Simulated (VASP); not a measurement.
Wanted: the native input for a VASP 6.6.1 run.

```
Task                   : single point
Functional             : LDA
Potentials or basis    : VASP PAW LDA potentials, release 64 (La_GW, Rh_GW, Si_GW)
Cutoff                 : 550 eV
k mesh                 : 9 × 9 × 9
Occupations            : gaussian, width 0.1 eV
Spin                   : no spin polarisation
Further INCAR settings : ALGO = Fast; EDIFF = 1e-06; NBANDS = 26
```

The structure of LaSi2Rh2 lies in POSCAR:

```
LaSi2Rh2
1.0
   -2.0618227563      2.0618227563      5.1730401799
    2.0618227563     -2.0618227563      5.1730401799
    2.0618227563      2.0618227563     -5.1730401799
La Rh Si
1 2 2
Cartesian
    0.0000000000      0.0000000000      0.0000000000
    2.0618227563      0.0000000000      2.5865200900
    0.0000000000      2.0618227563      2.5865200900
    0.0000000000      0.0000000000      3.8307254364
    0.0000000000      0.0000000000      6.5153549234
```

The cell comes from a database or a generator and needn't be the stable form of this composition.

These files were run (other wordings do the same):

INCAR

```
ALGO = Fast ; EDIFF = 1E-6
ENCUT = 550 ; GGA = CA
ISIF = 2 ; ISMEAR = 0
LASPH = T ; LCHARG = F
LREAL = F ; LWAVE = F
NBANDS = 26 ; NELM = 100
PREC = Accurate ; SIGMA = 0.1
```

KPOINTS

```
k-points
0
Gamma
  9 9 9
```

Potentials or basis: VASP PAW LDA potentials, release 64 (La_GW, Rh_GW, Si_GW).

The run is started by

```console
$ cat potpaw_LDA.64/La_GW/POTCAR potpaw_LDA.64/Rh_GW/POTCAR potpaw_LDA.64/Si_GW/POTCAR > POTCAR
$ mpirun -np 1 vasp_std > vasp.out
```

Results of the run:

```yaml
Pressure: -6.2 GPa
Largest_force: 0.087 eV/Å
Band_gap_on_the_k_mesh: none (metal or under the smearing width)
```

It took 5.2 min on 1 thread of Intel(R) Xeon(R) 6975P-C (Granite Rapids), with other jobs on the host, peak memory 0.45 GiB.
